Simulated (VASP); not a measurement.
The system is CsGaH4.

```
Cs Ga H
1.0
    10.19638    0.00000    0.00000
     0.00000    6.10487    0.00000
     0.00000    0.00000    8.11170
Cs Ga H
4 4 16
Cartesian
  6.9800 1.5262 6.7791
  1.8818 1.5262 5.3884
  3.2164 4.5787 1.3326
  8.3146 4.5787 2.7233
  0.6118 1.5262 1.5925
  5.7100 1.5262 2.4633
  9.5845 4.5787 6.5192
  4.4864 4.5787 5.6484
  9.3440 1.5262 0.9790
  4.2458 1.5262 3.0769
  0.8524 4.5787 7.1327
  5.9506 4.5787 5.0348
  1.7466 1.5262 0.4723
  6.8448 1.5262 3.5835
  8.4498 4.5787 7.6394
  3.3516 4.5787 4.5282
  9.3878 5.8722 5.5880
  4.2896 3.2851 6.5796
  0.8086 2.8198 2.5237
  5.9068 0.2327 1.5321
  0.8086 0.2327 2.5237
  5.9068 2.8198 1.5321
  9.3878 3.2851 5.5880
  4.2896 5.8722 6.5796
```

The cell comes from a database or a generator and needn't be the stable form of this composition.

Base run:

| Item | Value |
| --- | --- |
| Program | VASP 6.6.1 |
| Functional | r2SCAN |
| Potentials or basis | VASP PAW PBE potentials, release 64 (Cs_sv, Ga_d, H) |
| Cutoff | 520 eV |
| k mesh | 3 × 5 × 4 |
| Occupations | fermi-dirac, width 0.02 eV |
| Spin | no spin polarisation |

Its results: band gap on the k mesh 5.39 eV, direct; pressure -0.9 GPa; largest force 0.073 eV/Å.

The run is repeated on the same cell with these changes: functional from r2SCAN to PBE. What comes out?

Band gap on the k mesh 4.87 eV, direct; pressure -0.1 GPa; largest force 0.094 eV/Å.

r2SCAN gives the wider gap, since meta-GGAs in the generalised Kohn-Sham scheme recover part of the derivative discontinuity.

Caveats: spin-orbit coupling is left out, which moves the levels of the heavy elements; an odd mesh through Γ misses points on the zone boundary, where band edges often lie; the PAW data sets were made with another functional, which shifts forces and pressure a little (some runs).

Of two timed runs behind this (inputs of 24 atoms), the shorter needed 14 min of wall time and the longer 37 min, on one MPI rank of Intel Xeon Platinum 8488C (Sapphire Rapids). Launch command: `mpirun -np 1 vasp_std > vasp.out`. The hosts were shared with other jobs, which can slow a run.
